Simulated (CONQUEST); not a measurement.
# MgTe under changes of volume

One of the cells (26.386 Å³/atom); the others are scaled copies at fixed shape and fractional positions:

```
Te Mg
1.0
     4.21429    0.00000    0.00000
     0.00000    6.86211    0.00000
     0.00000    0.00000    7.29937
Te Mg
4 4
Direct
  0.00000 0.75000 0.33333
  0.50000 0.75000 0.83333
  0.00000 0.25000 0.66667
  0.50000 0.25000 0.16667
  0.00000 0.00000 0.00000
  0.50000 0.00000 0.50000
  0.00000 0.50000 0.00000
  0.50000 0.50000 0.50000
```

The cell comes from a database or a generator and needn't be the stable form of this composition.

| Property | Result |
| --- | --- |
| Program | CONQUEST 1.3 |
| Functional | PBEsol |
| Potentials or basis | PseudoDojo NC PBEsol, DZP, grid of 40 × 64 × 72 points |
| k mesh | 6 × 4 × 4 |
| Occupations | fermi-dirac, width 0.05 eV |
| Spin | no spin polarisation |

| volume (Å³/atom) | energy over the lowest point (meV/atom) | pressure (GPa) | gap on the mesh (eV) | largest force (eV/Å) |
| --- | --- | --- | --- | --- |
| 24.803 | 23.22 | 4.2 | 0.65 | 0.002 |
| 25.331 | 11.83 | 2.8 | 0.66 | 0.000 |
| 25.859 | 4.50 | 1.7 | 0.66 | 0.002 |
| 26.386 | ? | ? | ? | ? |
| 26.914 | 0.00 | -0.3 | 0.66 | 0.001 |
| 27.442 | 2.55 | -1.3 | 0.67 | 0.001 |
| 27.969 | 8.01 | -2.0 | 0.66 | 0.002 |

Task: What does the run at 26.386 Å³/atom give?

Result: Energy over the lowest point 0.67 meV/atom; pressure 0.7 GPa; gap on the mesh 0.66 eV; largest force 0.004 eV/Å.

Worked out: A Birch-Murnaghan fit of order 3 (a polynomial in V^(-2/3)) to the other rows has its minimum at 26.74 Å³/atom with B0 = V·E''(V) = 49 GPa (rough, since the energies scatter) at fixed shape and positions, which overstates the stiffness. It gives 0.56 meV/atom at 26.386 Å³/atom, against the run's 0.67, and -dE/dV = 0.7 GPa, against 0.7. A straight line through the other rows of the gap, of slope 0.0901 eV per unit of ln V, gives 0.66 eV, against the run's 0.66.

Energies are extrapolated to zero smearing.

Caveats: spin-orbit coupling is left out, which moves the levels of the heavy elements; the basis of atomic orbitals isn't converged, which shifts pressures, moduli and gaps.

A mesh can miss the band edges.

Timing: 7 timed runs behind this (PBEsol equation of state) took 96 s to 2.4 min of wall time each (median 1.9 min), on one thread of AMD EPYC 7R43 (Zen 3). Launch command: `OMP_NUM_THREADS=1 Conquest`. The hosts were shared with other jobs.
